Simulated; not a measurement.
**SrC$_{2}$ (C2/c)**

Level of theory: DFT PBEsol, scalar-relativistic, plane waves, PAW.

Cutoff 420 eV; k points 8×8×4 on the computed 6-atom cell (Γ-centred); Gaussian smearing, width 0.02 eV; no spin polarisation.

The structure is relaxed at this level of theory with its symmetry kept. Whether it is the stable form of this composition wasn't checked.

```xyz
6
Lattice="3.4775 -2.1839 -0.0196 3.4775 2.1839 -0.0196 -2.2869 0.0000 7.3809" Properties=species:S:1:pos:R:3 pbc="T T T"
Sr    2.9058   -1.4207    1.8257
Sr    1.7623    1.4207    5.5161
C     1.7897    0.6396    0.4247
C     4.0219    0.6396    3.2266
C     2.8784   -0.6396    6.9171
C     0.6463   -0.6396    4.1152
```

| Item | Value |
| --- | --- |
| Space group | C2/c (No. 15) |
| Volume per atom | 18.65 Å³ |
| Formation energy from the elements' standard states (uncorrected) | +0.087 eV/atom |
| Kohn–Sham band gap | 2.02 eV, indirect from (0.188, -0.198, 0.000) to Y2 |
| Löwdin character of the top 1 eV of the valence band | C 2p 78 %, C 2s 13 % |
| Electron masses at the edge by Cartesian direction of the standard setting (m_e; degenerate bands sorted by energy; no spin-orbit coupling) | x: 0.81; y: 0.36; z: 0.48 |
| Hole masses at the edge by Cartesian direction of the standard setting (m_e; degenerate bands sorted by energy; no spin-orbit coupling) | x: 11; y: 3.5; z: 1.4 |
| Bulk modulus | 46 GPa |
| Its pressure derivative | 3.7 |
| Electronic dielectric constant xx, yy, zz of the standard setting (independent particles) | 3.8, 4.5, 4.4 |

Time and hardware: 13 of the runs behind this took 0.39 s to 5.3 min of wall time each (median 1.7 min), on 1 to 4 threads of Arm Neoverse V1 or Intel Xeon Platinum 8259CL (Skylake/Cascade Lake), where recorded. For example: PBEsol cell relaxation, 86 s on one thread; PBEsol fixed-volume relaxation (7 runs), 88 s to 2.2 min each on one thread; PBEsol single point, 2.7 min on one thread. Each time covers all that its run computed. Some hosts were shared, and the program was a development build.
